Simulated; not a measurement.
Input and command of a calculation (plane waves; scalar-relativistic PAW potentials unless the input names others):

```yaml
crystal:
  lattice:
    - [3.2403848331, 0.0, 0.0]
    - [0.0, 7.4949178991, 0.0]
    - [0.0, 0.0, 25.0755493467]
  atoms:
    - { symbol: P, position: [0.0, 0.5696924787, 0.3039499698] }
    - { symbol: P, position: [0.5, 0.1449630747, 0.317394575] }
    - { symbol: Nb, position: [0.5, 0.8108617466, 0.3180582902] }
    - { symbol: Nb, position: [0.0, 0.3174073274, 0.374923858] }
    - { symbol: P, position: [0.0, 0.9768731678, 0.3785846425] }
    - { symbol: P, position: [0.5, 0.5822388122, 0.3910524853] }
    - { symbol: P, position: [0.5, 0.2743549254, 0.4540010263] }
    - { symbol: P, position: [0.0, 0.8802646577, 0.4647465348] }
    - { symbol: Nb, position: [0.0, 0.5406298384, 0.472047337] }
    - { symbol: Nb, position: [0.5, 0.0362854541, 0.5279526363] }
    - { symbol: P, position: [0.5, 0.6966502483, 0.5352533961] }
    - { symbol: P, position: [0.0, 0.3025608655, 0.5459992138] }
    - { symbol: P, position: [0.0, 0.9946764221, 0.6089473759] }
    - { symbol: P, position: [0.5, 0.6000409536, 0.6214149303] }
    - { symbol: Nb, position: [0.5, 0.2595074065, 0.6250763803] }
    - { symbol: Nb, position: [0.0, 0.7660524086, 0.6819412995] }
    - { symbol: P, position: [0.0, 0.4319510352, 0.6826058797] }
    - { symbol: P, position: [0.5, 0.0072221174, 0.696050169] }
basis:
  ecutwfc: "40 Ry/bohr"
kpoints:
  mp_grid: { grid: [11, 5, 1] }
hamiltonian:
  xc: pbesol
scf:
  occupations: { method: gaussian, width: 0.1 }
  max_iter: 50
output:
  forces: true
  eigenvalues: true
efield:
  axis: 3
  dipole_correction: true
  ramp_width: 0.04
```

```bash
dft run input.yaml --threads 2 --pin off --max-ram 5120MiB --backend cpu --events-out ev --progress --plain --runs-dir out
```

**Question.** What is wrong with this input?

**Answer.** The program refuses it, because of a cutoff in the wrong unit (basis.ecutwfc: 420 → "40 Ry/bohr"). With the sound run's settings it is accepted.

Abridged log:
```
Error: YAML parse error: error: line 26 column 12: unknown unit factor `Ry/bohr`
  --> <input>:26:12
   |
24 |     - { symbol: P, position: [0.5, 0.0072221174, 0.696050169] }
25 | basis:
26 |   ecutwfc: "40 Ry/bohr"
   |            ^ unknown unit factor `Ry/bohr`
27 | kpoints:
28 |   mp_grid: { grid: [11, 5, 1] }
   |
```